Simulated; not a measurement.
Nd, 2 atoms in the cell. It takes space group P6_3/mmc (No. 194, hexagonal). Conventional cell: a = 3.657 Å, b = 3.657 Å, c = 5.902 Å, α = 90.00°, β = 90.00°, γ = 120.00°. Around Nd (site symmetry -6m2) lie 12 Nd at 3.63 to 3.66 Å. This isn't the form of Nd at room conditions, which is double hcp.

| Property | Result |
| --- | --- |
| Program | unnamed code |
| Task | single point |
| Functional | PBE |
| Potentials or basis | built-in PAW |
| Cutoff | 420 eV (not typed: the program's choice for these potentials) |
| k mesh | 7 × 7 × 4 |
| Occupations | fermi-dirac, width 0.05 eV |
| Spin | collinear spin, ferromagnetic start |
| Starting moments | [0.75, 0.75] μB |
| Fixed moment | 1.5 μB |

Potentials or basis: built-in PAW.

Command:

```sh
$ dft run input.yaml --threads 2 --pin off --max-ram 5632MiB --backend cpu --events-out ev --progress --plain --runs-dir out
```

Hardware: 2 threads of Intel(R) Xeon(R) Platinum 8259CL CPU @ 2.50GHz (Skylake/Cascade Lake) (shared host).

**Question.** Estimate the wall time of this run.

**Answer.** Wall time 5.8 s on 2 threads of Intel(R) Xeon(R) Platinum 8259CL CPU @ 2.50GHz (Skylake/Cascade Lake), on a shared host, peak memory 0.44 GiB. Counts: scf iterations 21, plane waves 1327, k points 24, bands 19.
